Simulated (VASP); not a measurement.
Crystal: YHg.

```
Hg Y
1.0
     3.68000    0.00000    0.00000
     0.00000    3.68000    0.00000
     0.00000    0.00000    3.68000
Hg Y
1 1
Direct
  0.00000 0.00000 0.00000
  0.50000 0.50000 0.50000
```

```yaml
Program: VASP 6.6.1
Task: relaxation of cell and atoms
Functional: BLYP
Potentials_or_basis: VASP PAW PBE potentials, release 64 (Hg, Y_sv)
Cutoff: 600 eV
k_mesh: 7 × 7 × 7
Occupations: fermi-dirac, width 0.05 eV
Spin: no spin polarisation
```

At the start: pressure 6.3 GPa; volume 24.92 Å³/atom.

**Question.** How do energy, volume and symmetry change on relaxing?

**Answer.** Over 3 steps the energy falls by 41.0 meV/atom and the volume is 27.19 Å³/atom (+9.1 %); space group Pm-3m (No. 221, to 0.05 Å).

Step by step:
| step | energy change (eV) | largest force (eV/Å) | pressure (GPa) | volume (Å³) |
| --- | --- | --- | --- | --- |
| 1 | 0.0000 | 0.0000 | 6.29 | 49.84 |
| 2 | -0.0572 | 0.0000 | -2.66 | 57.23 |
| 3 | -0.0821 | 0.0000 | -0.01 | 54.38 |

Final structure:
```
Hg Y
1.0
     3.78856    0.00000    0.00000
     0.00000    3.78856    0.00000
     0.00000    0.00000    3.78856
Hg Y
1 1
Direct
  0.00000 0.00000 0.00000
  0.50000 0.50000 0.50000
```

Caveat: the PAW data sets were made with another functional, which shifts forces and pressure a little.

The BLYP cell relaxation behind this (2 atoms in its input) took 78 s of wall time on one MPI rank of AMD EPYC 9R45 (Zen 5). The command was `mpirun -np 1 vasp_std > vasp.out`. The host was shared with other jobs, which can slow a run.
